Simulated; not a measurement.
**CaS (Oldhamite): the effect of functional**

Crystal: CaS (Oldhamite).

```
Ca S
1.0
     0.00000    2.86183    2.86183
     2.86183    0.00000    2.86183
     2.86183    2.86183    0.00000
Ca S
1 1
Direct
  0.00000 0.00000 0.00000
  0.50000 0.50000 0.50000
```

The cell isn't the ideal one: volume scaled by 1.02.

Alike in all runs:

- Program: an electronic-structure code
- Task: single point
- Potentials or basis: built-in PAW
- k mesh: 8 × 8 × 8
- Occupations: fermi-dirac, width 0.05 eV
- Spin: no spin polarisation

```tsv
functional	cutoff	gap on the mesh (eV)	pressure (GPa)
LDA	420 eV (not typed: the program's choice for these potentials)	2.19	-4.8
PBEsol	420 eV (not typed: the program's choice for these potentials)	2.27	-2.7
r2SCAN	500 eV (not typed: the program's choice for these potentials)	?	?
```

Q: What does the run with functional r2SCAN give?

A: gap on the mesh 2.83 eV; pressure -0.9 GPa.

Caveats: the PAW data sets come from PBE, with cores solved anew for the run's functional, which leaves a small shift of forces and pressure.

A k mesh can miss the band edges.

Wall time of the runs with 2 atoms in the input: LDA single point, 0.63 s; PBEsol single point, 0.65 s; r2SCAN single point, 1.5 s. They ran on 2 threads of Arm Neoverse V2. This isn't a like-for-like benchmark. The hosts were shared, so the times are rough. The program was a development build.
